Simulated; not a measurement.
## ZrO$_{2}$ (P4_2/mnm), zone-centre modes

Theory: DFT r2SCAN, scalar-relativistic, plane waves, PAW. The runs took a 500 eV cutoff, a Γ-centred 6×6×8 mesh and Gaussian smearing (0.05 eV). No spin polarisation.

The undisturbed cell (relaxed at this level; this rutile-type form isn't the usual structure):

```
CELL_PARAMETERS angstrom
4.86765 0.00000 0.00000
0.00000 4.86765 0.00000
0.00000 0.00000 3.25703
ATOMIC_POSITIONS crystal
Zr 0.00000 0.00000 0.00000
Zr 0.50000 0.50000 0.50000
O 0.69424 0.30576 0.00000
O 0.19424 0.19424 0.50000
O 0.80576 0.80576 0.50000
O 0.30576 0.69424 0.00000
```

Harmonic modes by finite displacements of 0.02 Å, without the LO–TO term.

At this geometry, is the structure stable against these modes?

Yes: no mode is imaginary beyond 10 cm⁻¹, and only the three translations lie near zero.

List the wavenumbers in cm⁻¹.

0, 0, 0, 119, 124, 204, 204, 268, 290, 290, 382, 403, 437, 437, 456, 456, 593, 778.

Cost: 1 run of about 3.5 core-minutes, on Intel Xeon Platinum 8488C (Sapphire Rapids) (shared hosts).